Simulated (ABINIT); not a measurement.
Runs of ABINIT 10.8.3 (patched build) on SiO2. It takes space group P3_121 (No. 152, trigonal). The conventional cell has a = 4.915 Å, b = 4.915 Å, c = 5.431 Å, α = 90.00°, β = 90.00°, γ = 120.00°. Si (site symmetry 2) has 4 O at 1.61 to 1.62 Å as nearest neighbours. O (site symmetry 1) is surrounded by 2 Si at 1.61 to 1.62 Å. The cell comes from a database or a generator and needn't be the stable form of this composition.

```csv
task,level,potentials or basis,cell,k mesh,cutoff (eV),cell freedom (optcell),cutoff smearing ecutsm (Ha),optimiser (ionmov),force stop (Ha/bohr),fine-grid cutoff,gap on the mesh (eV),pressure (GPa),relaxed volume (Å³/atom),largest force (eV/Å)
relaxation of cell and atoms,LDA,JTH PAW LDA v2.0,relaxed,4 × 4 × 4,626,2,0.5,2,5e-05,1224.51 eV,5.85,0.0,12.28,-
band structure,PBEsol,JTH PAW PBE v2.0,as given,6 × 6 × 5,626,-,-,-,-,1224.51 eV,5.81,(a),-,0.05
band structure,LDA,JTH PAW LDA v2.0,as given,6 × 6 × 5,626,-,-,-,-,1224.51 eV,(b),(c),-,0.16
single point,PBE,JTH PAW PBE v2.0,as given,6 × 6 × 5,626,-,-,-,-,1224.51 eV,5.93,(d),-,0.15
band structure,r2SCAN,JTH PAW PBE v2.0,as given,4 × 4 × 3,762,-,-,-,-,1360.57 eV,6.62,-,-,0.13
relaxation of cell and atoms,PBEsol,JTH PAW PBE v2.0,relaxed,5 × 5 × 4,626,2,0.5,22,0.0001,1224.51 eV,5.75,0.0,12.88,-
```

Alike in all rows: no spin polarisation; smearing fermi-dirac 0.05 eV.

Question: Estimate the missing entries.

Answer: (a) 0.9; (b) 5.68; (c) -3.3; (d) 3.5.

Caveats: the PAW data sets were made with another functional, which shifts forces and pressure a little (some runs); an odd mesh through Γ misses points on the zone boundary, where band edges often lie (some runs).

Not every run made on this cell is shown here.

Wall times with 9 atoms in the input: PBE single point, 2.9 min on one thread; LDA band structure, 5.1 min on one thread; PBEsol band structure, 10 min on one thread; PBEsol cell relaxation, 11 min on 4 MPI ranks; LDA cell relaxation, 17 min on one thread; r2SCAN band structure, 38 min on one thread. They ran on various AMD EPYC and Arm Neoverse processors. Launch command of the longest: `abinit run.abi > log 2>&1`. This isn't a like-for-like benchmark. The hosts were shared with other jobs.
